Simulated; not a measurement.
Does relaxation matter for the field gradients of GaSb with phosphorus replacing Sb?

Start: a supercell of GaSb (zinc blende type, F-43m) built from a COD entry (the entry's cell lengths or inner coordinates differ somewhat from later room-temperature determinations), with all atoms left at the host's positions.

Space group F-43m (No. 216); a = 18.3540 Å.

| site | Wyckoff | site symmetry | x | y | z |
| --- | --- | --- | --- | --- | --- |
| Ga1 | 16e | .3m | 0.4167 | 0.0833 | 0.4167 |
| Ga3 | 24g | 2.mm | 0.7500 | 0.0833 | 0.7500 |
| Ga5 | 48h | ..m | 0.7500 | 0.9167 | 0.5833 |
| Ga14 | 4d | -43m | 0.7500 | 0.7500 | 0.7500 |
| Ga18 | 16e | .3m | 0.0833 | 0.5833 | 0.9167 |
| P | 4a | -43m | 0.5000 | 0.0000 | 0.5000 |
| Sb29 | 48h | ..m | 0.6667 | 0.0000 | 0.6667 |
| Sb32 | 16e | .3m | 0.8333 | 0.8333 | 0.6667 |
| Sb36 | 16e | .3m | 0.1667 | 0.6667 | 0.8333 |
| Sb42 | 24f | 2.mm | 0.0000 | 0.6667 | 0.0000 |

One atom of each set is listed; the run and its k-mesh use a cell of 54 atoms with edges of 12.98, 12.98, 12.98 Å.

All values are calculated (DFT, PBE, plane waves and PAW, scalar-relativistic, 420 eV cutoff, Γ-centred 2×2×2 k-points, Fermi–Dirac smearing 0.01 eV), not measured.

The largest force at the start is 1.2 eV/Å. Relaxing the ions at fixed cell moves them by 0.201 Å at most (atom 1, Ga) and 0.058 Å rms.

```json
{"site": "Ga1", "moved (Å)": "0.201", "first shell before": "1 P at 2.65 Å, 3 Sb at 2.65 Å", "first shell after": "1 P at 2.45 Å, 3 Sb at 2.69 Å", "V_zz before (10²¹ V/m²)": "3.04", "η before": "0.00"}
{"site": "Ga3", "moved (Å)": "0.003", "first shell before": "4 Sb at 2.65 Å", "first shell after": "4 Sb at 2.65–2.68 Å", "V_zz before (10²¹ V/m²)": "0.081", "η before": "0.24"}
{"site": "Ga5", "moved (Å)": "0.007", "first shell before": "4 Sb at 2.65 Å", "first shell after": "4 Sb at 2.65 Å", "V_zz before (10²¹ V/m²)": "0.034", "η before": "0.72"}
{"site": "Ga18", "moved (Å)": "0.002", "first shell before": "4 Sb at 2.65 Å", "first shell after": "4 Sb at 2.65 Å", "V_zz before (10²¹ V/m²)": "<0.005", "η before": "–"}
{"site": "P", "moved (Å)": "0.000", "first shell before": "4 Ga at 2.65 Å", "first shell after": "4 Ga at 2.45 Å", "V_zz before (10²¹ V/m²)": "0.00", "η before": "–"}
{"site": "Sb29", "moved (Å)": "0.041", "first shell before": "4 Ga at 2.65 Å", "first shell after": "4 Ga at 2.65–2.69 Å", "V_zz before (10²¹ V/m²)": "0.70", "η before": "0.45"}
{"site": "Sb32", "moved (Å)": "0.000", "first shell before": "4 Ga at 2.65 Å", "first shell after": "4 Ga at 2.65 Å", "V_zz before (10²¹ V/m²)": "0.11", "η before": "0.00"}
{"site": "Sb36", "moved (Å)": "0.001", "first shell before": "4 Ga at 2.65 Å", "first shell after": "4 Ga at 2.65 Å", "V_zz before (10²¹ V/m²)": "0.059", "η before": "0.00"}
{"site": "Sb42", "moved (Å)": "0.004", "first shell before": "4 Ga at 2.65 Å", "first shell after": "4 Ga at 2.65 Å", "V_zz before (10²¹ V/m²)": "-0.092", "η before": "0.71"}
```

(1) What are V_zz and η after the relaxation?

## Answers

(1) 

```json
{"site": "Ga1", "V_zz after": "-0.73", "η after": "0.00", "change of V_zz": "-3.77"}
{"site": "Ga3", "V_zz after": "-0.79", "η after": "0.58", "change of V_zz": "–"}
{"site": "Ga5", "V_zz after": "0.24", "η after": "0.49", "change of V_zz": "+0.21"}
{"site": "Ga18", "V_zz after": "0.054", "η after": "0.00", "change of V_zz": "+0.05"}
{"site": "P", "V_zz after": "0.00", "η after": "–", "change of V_zz": "0.00"}
{"site": "Sb29", "V_zz after": "2.99", "η after": "0.11", "change of V_zz": "+2.29"}
{"site": "Sb32", "V_zz after": "-0.069", "η after": "0.00", "change of V_zz": "-0.18"}
{"site": "Sb36", "V_zz after": "-0.35", "η after": "0.00", "change of V_zz": "-0.41"}
{"site": "Sb42", "V_zz after": "0.15", "η after": "0.57", "change of V_zz": "–"}
```

The largest change of V_zz along a kept axis is on Ga1, from 3.04 to -0.73. On Sb29 V_xx and V_yy change places (or their axes turn by over 50°), so the two values of η hide a larger change. V_zz changes sign on Ga1 (same axis), Sb32 (same axis), Sb36 (same axis). On Sb42, Ga3 the largest principal value lies along another axis in the second run, so the two V_zz can't be compared directly. Other sites without a gradient aren't listed.

The run isn't spin-polarised, and a state with spin may lie lower. The defect repeats with the cell of 54 atoms, so it feels its images: sites between two images don't show the values beside a lone defect, and zeros or small values of η there can come from the images' arrangement. The defect cell has no gap above 0.1 eV on its mesh, so the values can hang on the smearing and the k-mesh. Without spin–orbit coupling (the program notes it for Sb) the gradients can shift by some per cent, and by up to a factor of two as the program warns.
Before: The neighbours have not yet relaxed around the defect (largest force 1.2 eV/Å), and relaxing can change the values around it severalfold.
After: The relaxation keeps the site symmetry -43m of the start, so the impurity can't leave its site; a distortion that would localise the partly filled state isn't explored. With these PAW files V_zz is typically within 2 to 3 % of all-electron values, but misses above 10 % occur on Sb.

Timing: of two timed runs behind this (inputs of 54 atoms), the shorter took 83 s of wall time and the longer 3.9 min, on 4 threads of Arm Neoverse V2. Launch command: `dft run input.yaml --threads 4 --pin off --max-ram 8192MiB --backend cpu --events-out ev --progress --plain --runs-dir out`. The machines were shared with other jobs. The program was a development build.
